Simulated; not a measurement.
A plane-wave DFT run (scalar-relativistic PAW potentials unless the input names others): input and command.

```yaml
crystal:
  lattice:
    - [0.0, 4.228038536, 4.228038536]
    - [4.228038536, 0.0, 4.228038536]
    - [4.228038536, 4.228038536, 0.0]
  atoms:
    - { symbol: K, position: [0.75, 0.75, 0.75] }
    - { symbol: K, position: [0.25, 0.25, 0.25] }
    - { symbol: Na, position: [0.5, 0.5, 0.5] }
    - { symbol: V, position: [0.0, 0.0, 0.0], spin: 1.69 }
    - { symbol: F, position: [0.7688501317, 0.2311498683, 0.2311498683] }
    - { symbol: F, position: [0.7688501317, 0.7688501317, 0.2311498683] }
    - { symbol: F, position: [0.2311498683, 0.7688501317, 0.2311498683] }
    - { symbol: F, position: [0.2311498683, 0.2311498683, 0.7688501317] }
    - { symbol: F, position: [0.7688501317, 0.2311498683, 0.7688501317] }
    - { symbol: F, position: [0.2311498683, 0.7688501317, 0.7688501317] }
basis:
  ecutwfc: 420
kpoints:
  mp_grid: { grid: [8, 8, 8] }
hamiltonian:
  xc: pbe
scf:
  occupations: { method: gaussian, width: 0.1 }
  mixing: { algorithm: broyden, beta: 0.95, ndim: 1, preconditioner: none }
  max_iter: 100
output:
  forces: true
  eigenvalues: true
  stress: true
magnetization:
  spin_polarized: true
```

```bash
dft run input.yaml --threads 1 --pin off --max-ram 2560MiB --backend cpu --events-out ev --progress --plain --runs-dir out
```

Abridged log:
```
Pseudopotentials: kind: paw
Pseudopotential: K, paw, valence charge 9, recommended cutoff 420 eV (normal)
Pseudopotential: Na, paw, valence charge 9, recommended cutoff 420 eV (normal)
Pseudopotential: V, paw, valence charge 13, recommended cutoff 420 eV (normal)
Pseudopotential: F, paw, valence charge 7, recommended cutoff 420 eV (normal)
Functional definition: PBE
Crystal: 10 atoms, lattice volume = 151.163 Å³
Basis set: ecut = 420 eV, 2891 PW (Γ), exchange–correlation on 80×80×80 points (8 copies of the dense FFT grid, shifted against one another)
Bands: 52, of which v1, the nominal top of the filled ones, is band 41 counted from 1 (40 counted from 0)
Symmetry: 48 space group operations
Space group: Fm-3m (ITA 225), of the structure as read, at distance tolerance 5.3e-5 Å
Magnetic group: BNS 225.116 (UNI 1618), of the structure as read, at distance tolerance 5.3e-5 Å
k-points: 29 of 512
Initial density: superposition of atomic densities (chi_scale 0.1, normalization cell, long waves kept (reshape's long-wave potential 0.01 eV rms))
Starting moments: Σ|m| = 1.69 μB on 1 of 10 sites
Initial wavefunctions: pseudopotential atomic-orbital guess
Functional: x = pbe(κ = 0.804, μ = 0.21951497), c = pbe(β = 0.06672455)
SCF iter   1: F=—  HF=-12343.892425 eV  |F-HF|=—  |Δ(HF+E_count)|=         —  Δρ=7.81e-2 (↑7.81e-2 ↓6.65e-2) dr2=2.49e1  dr2_m=4.44e-1  M=2.000 μB ∫|m|=2.140 μB  β_m=1.00  ethr=3.10e-3  ⟨swp⟩=7.3  Hψ=12090  notcnv=0  defer=24
Mixer restart at iter 1: flushing history
SCF iter   2: F=—  HF=-12354.533570 eV  |F-HF|=—  |Δ(HF+E_count)|=    1.06e1  Δρ=1.22e-1 (↑1.22e-1 ↓1.15e-1) dr2=5.29e1  dr2_m=1.42e-1  M=2.000 μB ∫|m|=2.051 μB  β_m=1.00  ethr=3.10e-3  ⟨swp⟩=5.8  Hψ=9385  notcnv=0  defer=252  κ⁻¹=1.0e0(r=1)
SCF iter   3: F=—  HF=-12336.976823 eV  |F-HF|=—  |Δ(HF+E_count)|=    1.76e1  Δρ=1.12e-2 (↑1.12e-2 ↓1.12e-2) dr2=4.93e-1  dr2_m=1.24e-3  M=2.000 μB ∫|m|=2.096 μB  β_m=1.00  ethr=3.10e-3  ⟨swp⟩=4.1  Hψ=7976  notcnv=0  defer=271  κ⁻¹=1.0e0(r=1)
SCF iter   4: F=—  HF=-12336.967926 eV  |F-HF|=—  |Δ(HF+E_count)|=   8.90e-3  Δρ=6.51e-3 (↑6.51e-3 ↓5.78e-3) dr2=1.95e-1  dr2_m=1.48e-3  M=2.000 μB ∫|m|=2.085 μB  β_m=1.00  ethr=6.02e-4  ⟨swp⟩=3.5  Hψ=6574  notcnv=0  defer=253  κ⁻¹=1.0e0(r=1)
SCF iter   5: F=—  HF=-12336.876797 eV  |F-HF|=—  |Δ(HF+E_count)|=   9.11e-2  Δρ=2.17e-3 (↑2.17e-3 ↓2.00e-3) dr2=1.62e-2  dr2_m=2.22e-5  M=2.000 μB ∫|m|=2.089 μB  β_m=1.00  ethr=2.38e-4  ⟨swp⟩=2.3  Hψ=6226  notcnv=0  defer=255  κ⁻¹=1.0e0(r=1)
SCF iter   6: F=—  HF=-12336.881919 eV  |F-HF|=—  |Δ(HF+E_count)|=   5.12e-3  Δρ=3.06e-3 (↑3.02e-3 ↓3.06e-3) dr2=3.26e-2  dr2_m=7.38e-6  M=2.000 μB ∫|m|=2.089 μB  β_m=1.00  ethr=1.98e-5  ⟨swp⟩=2.0  Hψ=5739  notcnv=0  defer=255  κ⁻¹=1.0e0(r=1)
SCF iter   7: F=—  HF=-12336.873569 eV  |F-HF|=—  |Δ(HF+E_count)|=   8.35e-3  Δρ=7.40e-4 (↑7.40e-4 ↓3.95e-4) dr2=1.61e-3  dr2_m=6.25e-5  M=2.000 μB ∫|m|=2.088 μB  β_m=1.00  ethr=1.98e-5  ⟨swp⟩=2.0  Hψ=5227  notcnv=0  defer=255  κ⁻¹=1.0e0(r=1)
SCF iter   8: F=—  HF=-12336.873402 eV  |F-HF|=—  |Δ(HF+E_count)|=   1.67e-4  Δρ=6.96e-4 (↑6.96e-4 ↓4.08e-4) dr2=1.79e-3  dr2_m=4.17e-5  M=2.000 μB ∫|m|=2.089 μB  β_m=1.00  ethr=1.97e-6  ⟨swp⟩=2.0  Hψ=5864  notcnv=0  defer=255  κ⁻¹=1.0e0(r=1)
   ...
SCF iter  16: F=—  HF=-12336.872905 eV  |F-HF|=—  |Δ(HF+E_count)|=   3.82e-7  Δρ=2.62e-5 (↑2.62e-5 ↓2.62e-5) dr2=2.42e-6  dr2_m=1.13e-9  M=2.000 μB ∫|m|=2.089 μB  β_m=1.00  ethr=1.26e-9  ⟨swp⟩=2.0  Hψ=5423  notcnv=0  defer=255  κ⁻¹=1.0e0(r=1)
SCF iter  17: F=—  HF=-12336.872904 eV  |F-HF|=—  |Δ(HF+E_count)|=   7.29e-7  Δρ=7.74e-6 (↑7.74e-6 ↓4.62e-6) dr2=1.99e-7  dr2_m=4.65e-9  M=2.000 μB ∫|m|=2.089 μB  β_m=1.00  ethr=1.26e-9  ⟨swp⟩=2.0  Hψ=5017  notcnv=0  defer=255  κ⁻¹=1.0e0(r=1)
SCF iter  18: F=—  HF=-12336.872904 eV  |F-HF|=—  |Δ(HF+E_count)|=   1.28e-8  Δρ=7.49e-6 (↑7.49e-6 ↓3.61e-6) dr2=1.80e-7  dr2_m=6.11e-9  M=2.000 μB ∫|m|=2.089 μB  β_m=1.00  ethr=2.43e-10  ⟨swp⟩=2.6  Hψ=5487  notcnv=0  defer=255  κ⁻¹=1.0e0(r=1)
SCF iter  19: F=—  HF=-12336.872904 eV  |F-HF|=—  |Δ(HF+E_count)|=   4.64e-8  Δρ=3.35e-6 (↑3.35e-6 ↓3.34e-6) dr2=3.93e-8  dr2_m=1.22e-11  M=2.000 μB ∫|m|=2.089 μB  β_m=1.00  ethr=2.19e-10  ⟨swp⟩=2.0  Hψ=5463  notcnv=0  defer=255  κ⁻¹=1.0e0(r=1)
SCF iter  20: F=—  HF=-12336.872904 eV  |F-HF|=—  |Δ(HF+E_count)|=   2.50e-8  Δρ=6.13e-6 (↑6.13e-6 ↓5.53e-6) dr2=1.54e-7  dr2_m=4.69e-10  M=2.000 μB ∫|m|=2.089 μB  β_m=1.00  ethr=4.79e-11  ⟨swp⟩=2.0  Hψ=5017  notcnv=0  defer=255  κ⁻¹=1.0e0(r=1)
SCF iter  21: F=-12336.872904 eV  HF=-12336.872904 eV  |F-HF|=1.04e-8  |Δ(HF+E_count)|=   3.45e-8  Δρ=1.52e-6 (↑1.52e-6 ↓8.71e-7) dr2=1.04e-8  dr2_m=1.63e-10  M=2.000 μB ∫|m|=2.089 μB  ethr=4.79e-11  ⟨swp⟩=10.1  Hψ=13591  notcnv=0
SCF 1 converged in 21 iterations: F = -12336.872904 eV  dr2 = 1.04e-8
Symmetry: 12 space group operations
k-points: 65 of 512
Initial density: read from a saved state, or passed on in memory by an earlier SCF of this step, an earlier step, the calling program or the single point that the run made first
Starting moments: Σ|m| = 1.69 μB on 1 of 10 sites; this step starts from the density that it was given
Initial wavefunctions: those read from a saved state, or passed on in memory by an earlier step or the calling program
SCF iter   1: F=—  HF=-12336.872904 eV  |F-HF|=—  |Δ(HF+E_count)|=         —  Δρ=1.52e-6 (↑1.52e-6 ↓8.73e-7) dr2=1.05e-8  dr2_m=1.63e-10  M=2.000 μB ∫|m|=2.089 μB  ethr=1.27e-11  ⟨swp⟩=1.0  Hψ=28659  notcnv=0
SCF iter   2: F=-12336.872904 eV  HF=-12336.872904 eV  |F-HF|=8.21e-8  |Δ(HF+E_count)|=   1.79e-8  Δρ=3.91e-6 (↑3.91e-6 ↓2.66e-6) dr2=8.38e-8  dr2_m=6.56e-10  M=2.000 μB ∫|m|=2.089 μB  ethr=1.27e-11  ⟨swp⟩=1.0  Hψ=23914  notcnv=0
SCF 2 converged in 2 iterations: F = -12336.872904 eV  dr2 = 8.38e-8
this state was not tested for a lower state beside it, because the mixer in use, unlike msr1, does not test its closes by its own steps (another_mixer; see scf.mixing.algorithm and scf.lower_state_search)
SCF converged after 21 iterations
Magnetization: 2.0000 μB (42.0000 up, 40.0000 down)
Absolute magnetization: 2.0936 μB (∫|ρ↑−ρ↓|, with the PAW one-centre terms)
Spin contamination: 0.0103 ħ² per cell (⟨S²⟩ above its minimum at these occupations)
Per-site moments (μB) at R_I (Å): [(0.00055997, 1.23499239), (0.00055997, 1.23499239), (-0.00040786, 0.93778469), (1.51870375, 0.80628120), (0.00810806, 0.80628120), (0.00810806, 0.80628120), (0.00810806, 0.80628120), (0.00810806, 0.80628120), (0.00810806, 0.80628120), (0.00810806, 0.80628120)]
Free energy (F): -12336.872904 eV
Harris-Foulkes:  -12336.872904 eV  (|F-HF|=1.04e-8)
Internal energy: -12336.802738 eV  (E = F + TS)
E sigma→0 (E₀):  -12336.837821 eV
Entropy (-TS):   -0.070166 eV (-7.017 meV/atom)
Fermi energy:    5.892903 eV
--- Forces (eV/Å), atoms counted from 1 ---
  atom   1  K      0.00000000     0.00000000     0.00000000
  atom   2  K      0.00000000     0.00000000     0.00000000
  atom   3  Na     0.00000000     0.00000000     0.00000000
  atom   4  V      0.00000000     0.00000000     0.00000000
  atom   5  F      0.00290608     0.00000000     0.00000000
  atom   6  F      0.00000000     0.00000000    -0.00290608
  atom   7  F      0.00000000     0.00290608     0.00000000
  atom   8  F      0.00000000     0.00000000     0.00290608
  atom   9  F      0.00000000    -0.00290608     0.00000000
  atom  10  F     -0.00290608     0.00000000     0.00000000
--- Stress (GPa, compression-positive) ---
        0.001001       0.000000       0.000000
        0.000000       0.001001       0.000000
        0.000000       0.000000       0.001001
  P = ⅓ Tr σ = 0.0010 GPa (0.010 kbar)
```

One setting here is unusual or wrong in general: mixing far too strong (scf.mixing: not typed → {"algorithm": "broyden", "beta": 0.95, "ndim": 1, "preconditioner": "none"}). For this cell it did little harm to the result: the run converged in 23 SCF iterations with an energy at zero smearing within 0.01 meV/atom of the reference's, pressure 0.00 GPa, largest force 0.003 eV/Å, no gap on the mesh. A reference run on usual settings, whose relaxation ended at this geometry, converged, and the end of its own relaxation has pressure 0.00 GPa, largest force 0.003 eV/Å, no gap on the mesh.

Time: 120 s on 1 thread of Arm Neoverse V1 (shared host), peak memory 0.86 GiB.